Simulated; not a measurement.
## Cl on a Br site in GdBi2BrO4, calculated

Computed with a plane-wave PAW code (scalar-relativistic, PAW set soft_2): PBEsol+U (Gd 5 eV), collinear spin, 420 eV cutoff, k-mesh 3×3×2 shifted by half a step.

The relaxed host crystal (Kohn–Sham gap 1.15 eV):

```yaml
crystal:
  lattice:
    - [3.88951, 0.00000, 0.00000]
    - [0.00000, 3.88951, 0.00000]
    - [0.00000, 0.00000, 9.13044]
  atoms:
    - { symbol: Gd, position: [0.00000, 0.00000, 0.00000] }
    - { symbol: Bi, position: [0.50000, 0.50000, 0.72593] }
    - { symbol: Bi, position: [0.50000, 0.50000, 0.27407] }
    - { symbol: Br, position: [0.00000, 0.00000, 0.50000] }
    - { symbol: O, position: [0.50000, 0.00000, 0.84646] }
    - { symbol: O, position: [0.00000, 0.50000, 0.84646] }
    - { symbol: O, position: [0.50000, 0.00000, 0.15354] }
    - { symbol: O, position: [0.00000, 0.50000, 0.15354] }
```

Supercell of 16 atoms, rows of the matrix [[1,1,0],[1,-1,0],[0,0,-1]] times the cell vectors; Cl on a Br site at (0.000, 0.000, 0.500) in fractions of the cell above. Atoms are relaxed at the host's cell, from a start shaken by 0.05 Å near the defect. The cell loses 1 of its 2 Br, so this is a heavily doped crystal.

**Question.** How does the lattice relax around the defect, and where do the electrons go?

**Answer.** Nearest atoms to the Cl atom: in the perfect crystal Bi 3.44 Å, Bi 3.44 Å, Bi 3.44 Å, Bi 3.44 Å, O 3.71 Å, O 3.71 Å, O 3.71 Å, O 3.71 Å; relaxed Bi 3.43 Å, Bi 3.43 Å, Bi 3.43 Å, Bi 3.43 Å, O 3.70 Å, O 3.71 Å, O 3.71 Å, O 3.71 Å.

```csv
charge,moment of the cell (μB),moment on Cl (μB),gap of the cell on the mesh (eV),carriers
0,14.00,0.00,1.35,none in the bands
```

On this mesh the host's own supercell has a gap of 1.35 eV.

Formation energy of the neutral defect: -0.39 eV, taking atoms from and to the elements' standard states (no corrections for gases), so it belongs to those chemical potentials alone.

The negative sign shows that Cl binds the host's other elements more strongly than Br does.

Caveats: open f or d shells may hold a state above the lowest; semilocal functionals make gaps too small, which shifts levels too; small supercell, so energies and levels can be off by tenths of an eV; one random start near the defect, so other minima are possible.

Cost: 4 of the runs behind this (inputs of 8 to 16 atoms) took 4.5 to 97 s of wall time each, on 8 threads of Arm Neoverse V1. For example: PBEsol+U single point (16 atoms), 4.5 s; PBEsol+U cell relaxation (8 atoms), 48 s; PBEsol+U relaxation (16 atoms), 97 s. Launch command: `dft run input.yaml --threads 8 --pin off --max-ram 14336MiB --backend cpu --events-out ev --progress --plain --runs-dir out`. The times give a sense of scale, and aren't a controlled comparison. The machines were shared with other jobs. The program was a development build.
